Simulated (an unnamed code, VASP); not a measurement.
## Two plane-wave programs on CaF2

INCAR

```
SYSTEM = CaF2
ALGO = Fast
EDIFF = 1E-7
ENCUT = 520
GGA = PE
ISIF = 2
ISMEAR = 0
LASPH = .True.
LCHARG = .False.
LREAL = .False.
LWAVE = .False.
NBANDS = 19
NELM = 60
PREC = Accurate
SIGMA = 0.05
```

KPOINTS

```
k-points
0
Gamma
  6 6 8
  0 0 0
```

File POSCAR:

```
CaF2
1.0
    3.7495730000      0.0328087638      0.0000000000
    0.0328087638      3.7495730000      0.0000000000
    0.0000000000      0.0000000000      3.0228940000
Ca F
1 2
Direct
    0.0000000000      0.0000000000      0.5000000000
    0.0000000000      0.5000000000      0.0000000000
    0.5000000000      0.0000000000      0.0000000000
```

Input for the unnamed code:

```yaml
crystal:
  lattice:
    - [3.749573, 0.0328087638, 0.0]
    - [0.0328087638, 3.749573, 0.0]
    - [0.0, 0.0, 3.022894]
  atoms:
    - { symbol: Ca, position: [0.0, 0.0, 0.5] }
    - { symbol: F, position: [0.0, 0.5, 0.0] }
    - { symbol: F, position: [0.5, 0.0, 0.0] }
basis:
  ecutwfc: 420
kpoints:
  mp_grid: { grid: [6, 6, 8] }
hamiltonian:
  xc: pbe
scf:
  occupations: { method: gaussian, width: 0.05 }
output:
  forces: true
  stress: true
  eigenvalues: true
```

Change from the starting cell: strain +0.0175 x Voigt [0, 0, 0, 0, 0, 1], atoms carried along.

Alike in both runs: task single point; functional PBE; k mesh 6 × 6 × 8; occupations gaussian, width 0.05 eV; no spin polarisation.

```csv
,VASP,unnamed code
version,VASP 6.6.1,unnamed code
potentials or method,"VASP PAW PBE potentials, release 64 (Ca_sv, F)","scalar-relativistic, plane waves, PAW"
plane-wave cutoff (eV),520,420
valence electrons in the cell,24,24
```

VASP gave:

* gap on the k mesh at the Fermi level (eV): 5.14
* least direct gap on the mesh (eV): 5.67
* pressure (GPa): 0.0
* largest component of the traceless stress (GPa): 0.89

**Question.** Which values does the unnamed code return?

**Answer.** gap on the k mesh at the Fermi level (eV): 5.15; least direct gap on the mesh (eV): 5.68; pressure (GPa): -0.2; largest component of the traceless stress (GPa): 0.89.

A k mesh can miss the band edges.
